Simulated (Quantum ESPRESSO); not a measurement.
# HfN (Fm-3m) in Quantum ESPRESSO: a series of runs, part 2 of 2

Quantum ESPRESSO 7.5. The steps go on from the part before.

**3. Phonons, PBE, target pressure 20 GPa, at which the enthalpy is minimised**

pw.in

```
&CONTROL
  calculation = 'scf'
  prefix = 'pwscf'
  outdir = './tmp'
  pseudo_dir = './pseudo'
  tprnfor = .true.
  tstress = .true.
  disk_io = 'low'
/
&SYSTEM
  ibrav = 0
  nat = 2
  ntyp = 2
  ecutwfc = 45
  ecutrho = 360
  nbnd = 15
  occupations = 'smearing'
  smearing = 'mv'
  degauss = 0.01469973
/
&ELECTRONS
  conv_thr = 4d-10
  electron_maxstep = 120
  mixing_beta = 0.5
/
ATOMIC_SPECIES
Hf   178.4900 hf_pbe_v1.uspp.F.UPF
N     14.0070 n_pbe_v1.2.uspp.F.UPF
CELL_PARAMETERS angstrom
   0.0000000000    2.2560000000    2.2560000000
   2.2560000000    0.0000000000    2.2560000000
   2.2560000000    2.2560000000    0.0000000000
ATOMIC_POSITIONS crystal
Hf     0.0000000000    0.0000000000    0.0000000000
N      0.5000000000    0.5000000000    0.5000000000
K_POINTS automatic
10 10 10 0 0 0
```

relax.in

```
&CONTROL
  calculation = 'vc-relax'
  prefix = 'pwscf'
  outdir = './tmp'
  pseudo_dir = './pseudo'
  tprnfor = .true.
  tstress = .true.
  disk_io = 'low'
  nstep = 40
  forc_conv_thr = 0.0001
  etot_conv_thr = 1d-06
/
&SYSTEM
  ibrav = 0
  nat = 2
  ntyp = 2
  ecutwfc = 45
  ecutrho = 360
  nbnd = 15
  occupations = 'smearing'
  smearing = 'mv'
  degauss = 0.01469973
/
&ELECTRONS
  conv_thr = 4d-10
  electron_maxstep = 120
  mixing_beta = 0.5
/
&IONS
  ion_dynamics = 'bfgs'
/
&CELL
  cell_dynamics = 'bfgs'
  press = 200
  press_conv_thr = 0.2
/
ATOMIC_SPECIES
Hf   178.4900 hf_pbe_v1.uspp.F.UPF
N     14.0070 n_pbe_v1.2.uspp.F.UPF
CELL_PARAMETERS angstrom
   0.0000000000    2.2560000000    2.2560000000
   2.2560000000    0.0000000000    2.2560000000
   2.2560000000    2.2560000000    0.0000000000
ATOMIC_POSITIONS crystal
Hf     0.0000000000    0.0000000000    0.0000000000
N      0.5000000000    0.5000000000    0.5000000000
K_POINTS automatic
10 10 10 0 0 0
```

scf2.in

```
&CONTROL
  calculation = 'scf'
  prefix = 'pwscf'
  outdir = './tmp'
  pseudo_dir = './pseudo'
  tprnfor = .true.
  tstress = .true.
  disk_io = 'low'
/
&SYSTEM
  ibrav = 0
  nat = 2
  ntyp = 2
  ecutwfc = 45
  ecutrho = 360
  nbnd = 15
  occupations = 'smearing'
  smearing = 'mv'
  degauss = 0.01469973
/
&ELECTRONS
  conv_thr = 1d-13
  electron_maxstep = 120
  mixing_beta = 0.5
  startingpot = 'file'
  startingwfc = 'file'
/
ATOMIC_SPECIES
Hf   178.4900 hf_pbe_v1.uspp.F.UPF
N     14.0070 n_pbe_v1.2.uspp.F.UPF
CELL_PARAMETERS angstrom
   0.0000000000    2.2226791738    2.2226791738
   2.2226791738    0.0000000000    2.2226791738
   2.2226791738    2.2226791738    0.0000000000
ATOMIC_POSITIONS crystal
Hf     0.0000000000    0.0000000000    0.0000000000
N      0.5000000000    0.5000000000    0.5000000000
K_POINTS automatic
10 10 10 0 0 0
```

ph.in

```
phonons of HfN
&INPUTPH
  prefix = 'pwscf'
  outdir = './tmp'
  tr2_ph = 1d-18
  fildyn = 'dyn'
  niter_ph = 90
  alpha_mix(1) = 0.4
/
0.0000000000 0.0000000000 0.0000000000
```

dynmat.in

```
&INPUT
  fildyn = 'dyn'
  asr = 'crystal'
  filout = 'dynmat.disp'
  fileig = 'dynmat.eig'
/
```

Potentials or basis: GBRV 1.5 PBE.

Started as:

```bash
$ OMP_NUM_THREADS=1 pw.x -in pw.in > pw.out
$ OMP_NUM_THREADS=1 pw.x -in relax.in > relax.out
$ OMP_NUM_THREADS=1 pw.x -in scf2.in > scf2.out
$ OMP_NUM_THREADS=1 ph.x -in ph.in > ph.out
$ OMP_NUM_THREADS=1 dynmat.x -in dynmat.in > dynmat.out
```

pw.out:

```text
This program is part of the open-source Quantum ESPRESSO suite
     for quantum simulation of materials; please cite
[... 9 lines left out ...]
     --------------------
     sticks:   dense  smooth     PW     G-vecs:    dense   smooth      PW
     Sum         913     451    151                17933     6303    1243

     Using Slab Decomposition

     bravais-lattice index     =            0
     lattice parameter (alat)  =       6.0291  a.u.
     unit-cell volume          =     154.9687 (a.u.)^3
     number of atoms/cell      =            2
     number of atomic types    =            2
     number of electrons       =        17.00
     number of Kohn-Sham states=           15
     kinetic-energy cutoff     =      45.0000  Ry
     charge density cutoff     =     360.0000  Ry
     scf convergence threshold =      4.0E-10
     mixing beta               =       0.5000
     number of iterations used =            8  plain     mixing
     Exchange-correlation= SLA  PW   PBE  PBE
[... 364 lines left out ...]
   -43.6637 -12.5453 -12.2498 -12.1616   2.6219  12.3741  14.1844  14.6018
    18.1509  20.9330  21.5547  21.8605  23.4552  26.1440  32.3998

          k = 0.3536 0.2121-0.0707 (   795 PWs)   bands (ev):
[... 71 lines left out ...]
   -43.6145 -12.7447 -12.5921 -12.4525   3.0896  12.9802  13.4401  13.5906
    18.9317  21.2994  24.4280  24.5772  25.3212  28.9948  30.5490

     the Fermi energy is    19.0242 ev

!    total energy              =    -179.35701095 Ry
     estimated scf accuracy    <          5.4E-12 Ry
     smearing contrib. (-TS)   =      -0.00011145 Ry
     internal energy E=F+TS    =    -179.35689949 Ry

     The total energy is F=E-TS. E is the sum of the following terms:
     one-electron contribution =      -5.02095360 Ry
     hartree contribution      =      13.23578149 Ry
     xc contribution           =     -81.35985201 Ry
     ewald contribution        =    -106.21187538 Ry

     convergence has been achieved in  10 iterations

     negative rho (up, down):  1.137E-01 0.000E+00

     Forces acting on atoms (cartesian axes, Ry/au):

     atom    1 type  1   force =    -0.00000000   -0.00000000    0.00000000
     atom    2 type  2   force =     0.00000000    0.00000000   -0.00000000

     Total force =     0.000000     Total SCF correction =     0.000000

     Computing stress (Cartesian axis) and pressure

     negative rho (up, down):  1.137E-01 0.000E+00
          total   stress  (Ry/bohr**3)                   (kbar)     P=       56.32
   0.00038283  -0.00000000  -0.00000000           56.32       -0.00       -0.00
  -0.00000000   0.00038283  -0.00000000           -0.00       56.32       -0.00
  -0.00000000  -0.00000000   0.00038283           -0.00       -0.00       56.32

=------------------------------------------------------------------------------=
   JOB DONE.
=------------------------------------------------------------------------------=
```

Results:

```
Free energy                            : -2440.1965 eV
Relaxed volume                         : 10.98 Å³/atom
Relaxed cell                           : a = 3.143 Å, b = 3.143 Å, c = 3.143 Å, α = 60.00°, β = 60.00°, γ = 60.00°
Space group after relaxing (to 0.05 Å) : Fm-3m (No. 225)
Pressure after relaxing                : 20.0 GPa
Band gap on the k mesh                 : none (metal or under the smearing width)
Highest phonon frequency at Γ          : 538 cm⁻¹
```

Step by step:
```
step  energy change (eV)  largest force (eV/Å)  pressure (GPa)  volume (Å³)
   1              0.0000                0.0000            5.63        22.96
   2              0.1798                0.0000           31.05        21.32
   3              0.0730                0.0000           19.30        22.01
   4              0.0782                0.0000           19.97        21.96
   5              0.0785                0.0000           20.01        21.96
```

Final structure:
```
CELL_PARAMETERS angstrom
0.00000 2.22268 2.22268
2.22268 0.00000 2.22268
2.22268 2.22268 0.00000
ATOMIC_POSITIONS crystal
Hf 0.00000 0.00000 0.00000
N 0.50000 0.50000 0.50000
```

Phonon frequencies in cm⁻¹ (negative: imaginary):
```tsv
q point	frequencies
(0.000, 0.000, 0.000)	-3 -3 -3 538 538 538
```

Optical modes at Γ, degenerate ones joined:
```tsv
cm⁻¹	components	symmetry	active in
538	3	T1u	IR
```

Caveat: the cell is more than 3 GPa from zero pressure, which shifts response properties. The run has no spin-orbit coupling, so splittings on Hf are missing.

**4. Phonons, PBE, target pressure 40 GPa, at which the enthalpy is minimised**

pw.in is that of step 3.

Changes to relax.in since step 3:

```diff
@@ -33,3 +33,3 @@
   cell_dynamics = 'bfgs'
-  press = 200
+  press = 400
   press_conv_thr = 0.2
```

Changes to scf2.in since step 3:

```diff
@@ -31,5 +31,5 @@
 CELL_PARAMETERS angstrom
-   0.0000000000    2.2226791738    2.2226791738
-   2.2226791738    0.0000000000    2.2226791738
-   2.2226791738    2.2226791738    0.0000000000
+   0.0000000000    2.1850729212    2.1850729212
+   2.1850729212    0.0000000000    2.1850729212
+   2.1850729212    2.1850729212    0.0000000000
 ATOMIC_POSITIONS crystal
```

ph.in is that of step 3.

dynmat.in is that of step 3.

Potentials or basis: GBRV 1.5 PBE.

Started as:

```bash
$ OMP_NUM_THREADS=1 pw.x -in pw.in > pw.out
$ OMP_NUM_THREADS=1 pw.x -in relax.in > relax.out
$ OMP_NUM_THREADS=1 pw.x -in scf2.in > scf2.out
$ OMP_NUM_THREADS=1 ph.x -in ph.in > ph.out
$ OMP_NUM_THREADS=1 dynmat.x -in dynmat.in > dynmat.out
```

pw.out:

```text
This program is part of the open-source Quantum ESPRESSO suite
     for quantum simulation of materials; please cite
[... 9 lines left out ...]
     --------------------
     sticks:   dense  smooth     PW     G-vecs:    dense   smooth      PW
     Sum         913     451    151                17933     6303    1243

     Using Slab Decomposition

     bravais-lattice index     =            0
     lattice parameter (alat)  =       6.0291  a.u.
     unit-cell volume          =     154.9687 (a.u.)^3
     number of atoms/cell      =            2
     number of atomic types    =            2
     number of electrons       =        17.00
     number of Kohn-Sham states=           15
     kinetic-energy cutoff     =      45.0000  Ry
     charge density cutoff     =     360.0000  Ry
     scf convergence threshold =      4.0E-10
     mixing beta               =       0.5000
     number of iterations used =            8  plain     mixing
     Exchange-correlation= SLA  PW   PBE  PBE
[... 364 lines left out ...]
   -43.6637 -12.5453 -12.2498 -12.1616   2.6219  12.3741  14.1844  14.6018
    18.1509  20.9330  21.5547  21.8605  23.4552  26.1440  32.3998

          k = 0.3536 0.2121-0.0707 (   795 PWs)   bands (ev):
[... 71 lines left out ...]
   -43.6145 -12.7447 -12.5921 -12.4525   3.0896  12.9802  13.4401  13.5906
    18.9317  21.2994  24.4280  24.5772  25.3212  28.9948  30.5490

     the Fermi energy is    19.0242 ev

!    total energy              =    -179.35701095 Ry
     estimated scf accuracy    <          5.4E-12 Ry
     smearing contrib. (-TS)   =      -0.00011145 Ry
     internal energy E=F+TS    =    -179.35689949 Ry

     The total energy is F=E-TS. E is the sum of the following terms:
     one-electron contribution =      -5.02095360 Ry
     hartree contribution      =      13.23578149 Ry
     xc contribution           =     -81.35985201 Ry
     ewald contribution        =    -106.21187538 Ry

     convergence has been achieved in  10 iterations

     negative rho (up, down):  1.137E-01 0.000E+00

     Forces acting on atoms (cartesian axes, Ry/au):

     atom    1 type  1   force =    -0.00000000   -0.00000000    0.00000000
     atom    2 type  2   force =     0.00000000    0.00000000   -0.00000000

     Total force =     0.000000     Total SCF correction =     0.000000

     Computing stress (Cartesian axis) and pressure

     negative rho (up, down):  1.137E-01 0.000E+00
          total   stress  (Ry/bohr**3)                   (kbar)     P=       56.32
   0.00038283  -0.00000000  -0.00000000           56.32       -0.00       -0.00
  -0.00000000   0.00038283  -0.00000000           -0.00       56.32       -0.00
  -0.00000000  -0.00000000   0.00038283           -0.00       -0.00       56.32

=------------------------------------------------------------------------------=
   JOB DONE.
=------------------------------------------------------------------------------=
```

What came out:

```
Free energy                            : -2439.9924 eV
Relaxed volume                         : 10.43 Å³/atom
Relaxed cell                           : a = 3.090 Å, b = 3.090 Å, c = 3.090 Å, α = 60.00°, β = 60.00°, γ = 60.00°
Space group after relaxing (to 0.05 Å) : Fm-3m (No. 225)
Pressure after relaxing                : 39.9 GPa
Band gap on the k mesh                 : none (metal or under the smearing width)
Highest phonon frequency at Γ          : 589 cm⁻¹
```

Step by step:
```tsv
step	energy change (eV)	largest force (eV/Å)	pressure (GPa)	volume (Å³)
1	0.0000	0.0000	5.63	22.96
2	0.9159	0.0000	82.92	19.17
3	0.2243	0.0000	35.15	21.11
4	0.2742	0.0000	39.43	20.89
5	0.2811	0.0000	40.01	20.86
6	0.2809	0.0000	39.99	20.87
```

Final structure:
```
CELL_PARAMETERS angstrom
0.00000 2.18507 2.18507
2.18507 0.00000 2.18507
2.18507 2.18507 0.00000
ATOMIC_POSITIONS crystal
Hf 0.00000 0.00000 0.00000
N 0.50000 0.50000 0.50000
```

Phonon frequencies in cm⁻¹ (negative: imaginary):
```tsv
q point	frequencies
(0.000, 0.000, 0.000)	0 0 0 589 589 589
```

Optical modes at Γ, degenerate ones joined:
```csv
cm⁻¹,components,symmetry,active in
589,3,T1u,IR
```

Caveat: the cell is more than 3 GPa from zero pressure, which shifts response properties. The run has no spin-orbit coupling, so splittings on Hf are missing.

**5. Summary**

| cell | gap on the mesh (eV) | pressure (GPa) |
| --- | --- | --- |
| relaxed to 10 GPa | none | 10.0 |
| relaxed to 20 GPa | none | 20.0 |
| relaxed to 40 GPa | none | 39.9 |

Alike in all rows: task phonons; level PBE; potentials or basis GBRV 1.5 PBE; no spin polarisation; k mesh 10 × 10 × 10; cutoff (eV) 612; smearing cold 0.2 eV.

Caveats: the cell is more than 3 GPa from zero pressure, which shifts response properties.

Total energies depend on the potentials used, so only differences within one code and one set of settings carry meaning.
